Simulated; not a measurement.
TaSeS under changes of volume

One of the cells (21.778 Å³/atom); the others are scaled copies at fixed shape and fractional positions:

```xyz
3
Lattice="3.4333 0.0000 0.0000 -1.7167 2.9733 0.0000 0.0000 0.0000 6.3999" Properties=species:S:1:pos:R:3 pbc="T T T"
Ta    0.0000    0.0000    0.0678
Se    1.7167    0.9911    4.7610
S     0.0000    1.9822    1.5712
```

The cell comes from a database or a generator and needn't be the stable form of this composition.

| Item | Value |
| --- | --- |
| Program | unnamed code |
| Functional | PBE |
| Potentials or basis | built-in PAW |
| Cutoff | 420 eV (not typed: the program's choice for these potentials) |
| k mesh | 9 × 9 × 4 |
| Occupations | fermi-dirac, width 0.05 eV |
| Spin | no spin polarisation |

| volume (Å³/atom) | energy over the lowest point (meV/atom) | pressure (GPa) | largest force (eV/Å) |
| --- | --- | --- | --- |
| 20.471 | ? | ? | ? |
| 20.907 | 10.91 | 4.6 | 0.447 |
| 21.342 | 2.12 | 2.0 | 0.129 |
| 21.778 | 0.00 | -0.4 | 0.167 |
| 22.213 | 3.88 | -2.5 | 0.439 |
| 22.649 | 13.17 | -4.3 | 0.692 |
| 23.085 | 27.32 | -6.0 | 0.926 |

What does the run at 20.471 Å³/atom give?

Energy over the lowest point 27.09 meV/atom; pressure 7.4 GPa; largest force 0.791 eV/Å.

Worked out: A Birch-Murnaghan fit of order 3 (a polynomial in V^(-2/3)) to the other rows has its minimum at 21.71 Å³/atom with B0 = V·E''(V) = 112 GPa and B' = 4.3 at fixed shape and positions, which overstates the stiffness. It gives 27.17 meV/atom at 20.471 Å³/atom, against the run's 27.09, and -dE/dV = 7.4 GPa, against 7.4.

Energies are extrapolated to zero smearing.

Caveats: this functional lacks dispersion, which binds the layers, so the pressure and a relaxed spacing across them are unreliable.

Timing: 7 timed runs behind this (PBE single point; inputs of 3 atoms) took 3.4 to 5.5 s of wall time each (median 4.7 s), on 2 threads of Intel Xeon at 2.7 GHz. Launch command: `dft run input.yaml --threads 2 --pin off --max-ram 5120MiB --backend cpu --events-out ev --progress --plain --runs-dir out`. The hosts were shared, and the program was a development build.
